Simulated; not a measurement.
# Ta2N: the effect of Hubbard term

The system is Ta2N.

```
CELL_PARAMETERS angstrom
3.11286 0.00000 0.00000
-1.55643 2.69582 0.00000
0.00000 0.00000 4.86984
ATOMIC_POSITIONS crystal
Ta 0.33333 0.66667 0.25471
Ta 0.66667 0.33333 0.74529
N 0.00000 0.00000 0.00000
```

The cell comes from a database or a generator and needn't be the stable form of this composition.

Alike in all runs:

- Program: an electronic-structure code
- Task: band structure
- Functional: r2SCAN
- Potentials or basis: built-in PAW
- Cutoff: 500 eV (not typed: the program's choice for these potentials)
- k mesh: 10 × 10 × 6
- Occupations: fermi-dirac, width 0.05 eV
- Spin: no spin polarisation
- Path: [["G", "M", "K", "G", "A", "L", "H", "A"], ["L", "M"], ["K", "H"]]
- Points for each segment of the path: 14
- Hubbard projectors: ortho-atomic (the default)
- Double counting: fll (the default)

```csv
Hubbard term,pressure (GPa),largest force (eV/Å)
none,-5.3,0.10
Ta d U = 1 eV,-4.7,0.14
Ta d U = 2 eV,-4.0,0.18
Ta d U = 3 eV,?,?
Ta d U = 4 eV,-2.6,0.25
Ta d U = 5 eV,-1.6,0.28
Ta d U = 6 eV,-0.3,0.33
Ta d U = 8 eV,11.7,0.29
```

Question: What does the run with Hubbard term Ta d U = 3 eV give?

Answer: Pressure -3.3 GPa; largest force 0.21 eV/Å.

Worked out: A parabola through the other rows of the pressure, of slope 1.01 GPa per eV there, gives -4.8 GPa, against the run's -3.3. A parabola through the other rows of the largest force, of slope 0.0348 eV/Å per eV there, gives 0.23 eV/Å, against the run's 0.21.

Caveats: the PAW data sets come from PBE, with cores solved anew for the run's functional, which leaves a small shift of forces and pressure; U without spin polarisation on a metal has little footing (some runs).

Wall-clock times with 3 atoms in the input: r2SCAN band structure, 8.5 s; r2SCAN+U band structure (7 runs), 8.7 to 12 s each. They ran on 2 threads of Arm Neoverse V1. Launch command: `dft run input.yaml --threads 2 --pin off --max-ram 5632MiB --backend cpu --events-out ev --progress --plain --runs-dir out`. The times give a sense of scale, and aren't a controlled comparison. The hosts were shared with other jobs. The program was a development build.
